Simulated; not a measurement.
# ScGa₃: what changed settings do

All trials start from this input:

```yaml
crystal:
  lattice:
    - [4.095, 0.0, 0.0]
    - [0.0, 4.095, 0.0]
    - [0.0, 0.0, 4.095]
  atoms:
    - { symbol: Sc, position: [0.0, 0.0, 0.0] }
    - { symbol: Ga, position: [0.0, 0.5, 0.5] }
    - { symbol: Ga, position: [0.5, 0.0, 0.5] }
    - { symbol: Ga, position: [0.5, 0.5, 0.0] }
basis:
  ecutwfc: 420
kpoints:
  mp_grid: { grid: [4, 4, 4] }
hamiltonian:
  xc: pbe
scf:
  occupations: { method: gaussian, width: 0.1 }
output:
  forces: true
  stress: true
  eigenvalues: true
```

Command:

```bash
dft run input.yaml --threads 1 --pin off --max-ram 1331MiB --backend cpu --events-out ev --progress --plain --runs-dir out
```

The run converges in 6 SCF iterations on 10 irreducible k-points: pressure 2.61 GPa, no gap.

These settings were drawn at random to show what each does; none of the numbers is a converged property of the crystal. Each trial's input is given as a difference from the reference's; energies are extrapolated to zero smearing where there is one, and pressure is positive in compression. Charged cells sit in a uniform background, and their pressures hang on that convention.

Trial 1 (volume scaled):

```diff
 crystal:
   lattice:
-    - [4.095, 0.0, 0.0]
-    - [0.0, 4.095, 0.0]
-    - [0.0, 0.0, 4.095]
+    - [4.3875519994, 0.0, 0.0]
+    - [0.0, 4.3875519994, 0.0]
+    - [0.0, 0.0, 4.3875519994]
+total_charge: -0.1
 basis:
-  ecutwfc: 420
+  ecutwfc: "22 Ry"
+  precision: f64
 kpoints:
-  mp_grid: { grid: [4, 4, 4] }
+  mp_grid: { kspacing: 0.93 }
 hamiltonian:
-  xc: pbe
+  xc: lda
 output:
-  eigenvalues: true
+  eigenvalues: false
```

The run converges in 8 SCF iterations on 4 irreducible k-points: pressure -14.16 GPa (with the neutralising background of the charged cell). It warns that the cutoff lies under the recommended one, 420 eV for these potentials.

Trial 2:

```diff
 hamiltonian:
-  xc: pbe
+  xc: pbesol
 scf:
-  occupations: { method: gaussian, width: 0.1 }
+  occupations: { method: gaussian, width: "0.01 Ry" }
```

The run converges in 6 SCF iterations on 10 irreducible k-points: pressure -1.49 GPa, no gap.

Trial 3:

```diff
 hamiltonian:
+  dispersion: true
 scf:
+  mixing: { algorithm: anderson, ndim: 1, beta: 0.01, preconditioner: none }
+  initial_density: { chi_scale: 0, normalization: atom }
+  self_checks: high
+  max_iter: 81
```

The program refuses the input:

```text
Error: YAML parse error: error: line 17 column 15: hamiltonian.dispersion: expected `none`, `rvv10`, `d3bj`, `d3bjatm`, `d4` or a map `{method: …, s8: …, a1: …, a2_bohr: …}` (numbers without units, a2 in bohr) or `{method: …, functional: …}`, got a boolean
```

Next try, with these keys changed back:

```diff
 hamiltonian:
-  dispersion: true
```

The run converges in 38 SCF iterations on 10 irreducible k-points: the reference's energy to 0.01 meV per atom, pressure 2.61 GPa, no gap.

Trial 4:

```diff
 basis:
-  ecutwfc: 420
+  ecutwfc: 500
 kpoints:
-  mp_grid: { grid: [4, 4, 4] }
+  mp_grid: { grid: [1, 1, 4], shift: [0.5, 0.5, 0] }
 hamiltonian:
-  xc: pbe
+  xc: r2scan
 scf:
+  mixing:
+    algorithm: msr1
+    beta: 0.36
+    preconditioner: kerker_dos
+    globalisation: backtrack
+  max_iter: 100
```

The program refuses the input:

```text
Error: inconsistent input (scf.mixing.globalisation, scf.mixing.algorithm): a globalisation arm cannot compose with algorithm: msr1 — msr1 already controls and certifies its own steps through its trust region, and a second step-length controller rescaling those steps invalidates its predictive record …
```

Next try, with these keys changed back:

```diff
 scf:
-  mixing:
-    algorithm: msr1
-    beta: 0.36
-    preconditioner: kerker_dos
-    globalisation: backtrack
```

The run converges in 10 SCF iterations on 3 irreducible k-points: pressure -5.83 GPa, no gap. It warns that the mesh lowers the symmetry.

Trial 5:

```diff
+total_charge: 1
 basis:
-  ecutwfc: 420
+  ecutwfc: 360
+  ecutrho_ratio: 4
+  xc_grid: 4
 kpoints:
-  mp_grid: { grid: [4, 4, 4] }
+  mp_grid: { grid: [1, 1, 1] }
 hamiltonian:
-  xc: pbe
+  xc: rpbe
+  dispersion: none
```

The run converges in 9 SCF iterations on 1 irreducible k-point: pressure 26.06 GPa (with the neutralising background of the charged cell), no gap. It warns that the cutoff lies under the recommended one, 420 eV for these potentials.

Trial 6:

```diff
 basis:
-  ecutwfc: 420
+  ecutwfc: "15 Ha"
 kpoints:
-  mp_grid: { grid: [4, 4, 4] }
+  mp_grid: { grid: [4, 3, 3], shift: [0.5, 0.5, 0] }
```

The run converges in 8 SCF iterations on 8 irreducible k-points: energy 11.5 meV per atom above the reference, pressure 1.77 GPa, no gap. It warns that the cutoff lies under the recommended one, 420 eV for these potentials; that the mesh lowers the symmetry.

Wall time of the runs with 4 atoms in the input, where recorded: LDA single point, 1.6 s; RPBE single point, 2.5 s; PBE single point (3 runs), 2.6 to 19 s each; PBEsol single point, 3.4 s; r2SCAN single point, 5.6 s. They ran on one thread (processor not recorded). Each time covers all that its run computed. The program was a development build.
